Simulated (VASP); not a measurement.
BP:

```
P B
1.0
     3.18832    0.00000    0.00000
    -1.59416    2.76116    0.00000
     0.00000    0.00000    5.29007
P B
2 2
Direct
  0.33333 0.66667 0.37459
  0.66667 0.33333 0.87459
  0.33333 0.66667 0.00041
  0.66667 0.33333 0.50041
```

Measurements of this composition are mostly on another form, of space group No. 216.

* Program: VASP 6.6.1
* Task: relaxation of cell and atoms
* Functional: revPBE
* Dispersion: D4
* Potentials or basis: VASP PAW PBE potentials, release 64 (P, B)
* Cutoff: 600 eV
* k mesh: 7 × 7 × 4
* Occupations: fermi-dirac, width 0.05 eV
* Spin: no spin polarisation

At the start: pressure -7.2 GPa; volume 11.64 Å³/atom.

Question: How do energy, volume and symmetry change on relaxing?

Answer: Over 6 steps the energy falls by 11.7 meV/atom and the volume is 11.14 Å³/atom (-4.3 %); space group P6_3mc (No. 186, to 0.05 Å).

Step by step:
```
step  energy change (eV)  largest force (eV/Å)  pressure (GPa)  volume (Å³)
   1              0.0000                0.0141           -7.18        46.57
   2             -0.0202                0.0202            6.17        43.14
   3             -0.0467                0.0192           -0.01        44.57
   4             -0.0467                0.0193            0.14        44.53
   5             -0.0468                0.0096           -0.09        44.59
   6             -0.0468                0.0028           -0.04        44.57
```

Final structure:
```
CELL_PARAMETERS angstrom
3.14214 0.00000 0.00000
-1.57107 2.72118 0.00000
0.00000 0.00000 5.21313
ATOMIC_POSITIONS crystal
P 0.33333 0.66667 0.37439
P 0.66667 0.33333 0.87439
B 0.33333 0.66667 0.00061
B 0.66667 0.33333 0.50061
```

Caveat: the PAW data sets were made with another functional, which shifts forces and pressure a little.

Timing: the revPBE+D4 cell relaxation behind this (4 atoms in its input) took 33 s of wall time on one MPI rank of AMD EPYC 9R45 (Zen 5). The command was `mpirun -np 1 vasp_std > vasp.out`. The host was shared with other jobs, which can slow a run.
